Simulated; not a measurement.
# Zr under changes of volume

One of the cells (23.719 Å³/atom); the others are scaled copies at fixed shape and fractional positions:

```
CELL_PARAMETERS angstrom
-1.81000 1.81000 1.81000
1.81000 -1.81000 1.81000
1.81000 1.81000 -1.81000
ATOMIC_POSITIONS crystal
Zr 0.00000 0.00000 0.00000
```

This isn't the form of Zr at room conditions, which is hcp.

```yaml
Program: an electronic-structure code
Functional: PBE
Potentials_or_basis: built-in PAW
Cutoff: "420 eV (not typed: the program's choice for these potentials)"
k_mesh: 10 × 10 × 10
Occupations: fermi-dirac, width 0.05 eV
Spin: spin-orbit coupling, no magnetisation
```

```tsv
volume (Å³/atom)	energy over the lowest point (meV/atom)	pressure (GPa)
22.296	1.74	1.7
22.770	0.00	-0.2
23.245	3.43	-1.8
23.719	?	?
24.193	23.61	-4.8
24.668	39.77	-6.1
25.142	59.69	-7.3
```

Task: What does the run at 23.719 Å³/atom give?

Result: Energy over the lowest point 11.42 meV/atom; pressure -3.4 GPa.

Worked out: A Birch-Murnaghan fit of order 3 (a polynomial in V^(-2/3)) to the other rows has its minimum at 22.69 Å³/atom with B0 = V·E''(V) = 82 GPa (rough, since the energies scatter). It gives 11.35 meV/atom at 23.719 Å³/atom, against the run's 11.42, and -dE/dV = -3.4 GPa, against -3.4.

Energies are extrapolated to zero smearing.

Time and hardware: 7 timed runs behind this (PBE single point with spin-orbit coupling) needed 1.9 to 3.5 s of wall time each (median 2.1 s), on 2 threads of Arm Neoverse V1. Launch command: `dft run input.yaml --threads 2 --pin off --max-ram 5632MiB --backend cpu --events-out ev --progress --plain --runs-dir out`. The hosts were shared, so the times are rough. The program was a development build.
